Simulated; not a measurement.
# Stress against strain in Ru

```xyz
2
Lattice="2.7058 0.0000 0.0000 -1.3529 2.3433 0.0000 0.0000 0.0000 4.2819" Properties=species:S:1:pos:R:3 pbc="T T T"
Ru    0.0000    1.5622    1.0705
Ru    1.3529    0.7811    3.2114
```

Atom numbers follow the list: Ru1, Ru2.

The cell is COD entry 9017842, as deposited and not checked against the literature; nothing was relaxed.

Theory: DFT, PBE, all-electron LAPW, scalar-relativistic.

Settings: a Γ-centred 14×14×8 k mesh, Fermi–Dirac smearing of 0.03 eV, basis error target 0.5 meV/atom, no spin polarisation.

The strain is applied along the Cartesian axes of the cell as listed (γ is the engineering shear, twice εxy = εyz = εzx). Fractional coordinates are held (clamped ions).

σ is the change of stress from the unstrained cell, whose pressure is 4.49 GPa (positive in compression); in σ tension is positive, so slopes are stress–strain coefficients at that pressure. In a metal the k mesh adds noise.

Only quantities that a quadratic follows smoothly over the whole series are listed; rougher ones are left out.

```tsv
γ	σxy (GPa)	σyz (GPa)
-0.0300	-6.20	-5.99
-0.0100	-2.02	-1.99
0.0000	0.00	0.00
0.0100	1.98	1.95
0.0200	3.93	3.84
0.0300	5.89	5.68
```

Q: Fit the series and read off the stiffness at zero strain.

A: Least-squares fits y = p0 + p1 x + p2 x² to the rows give σxy (GPa): p1 = 201, p2 = -170; σyz (GPa): p1 = 195, p2 = -170.

Q: One run, at γ = -0.0200, is withheld. Predict its row.

A: The fits give -4.10, -3.97; the run gave -4.09, -4.00.

Run times: 7 timed runs behind this (inputs of 2 atoms) needed 34 s to 3.2 min of wall time each (median 3 min), on one thread of Intel Xeon Platinum 8488C (Sapphire Rapids), where recorded. Launch command of the longest: `dft run input.yaml --threads 1 --pin off --max-ram 3072MiB --backend cpu --events-out ev --progress --plain --runs-dir out`. Some hosts were shared, so the times are rough. The program was a development build.
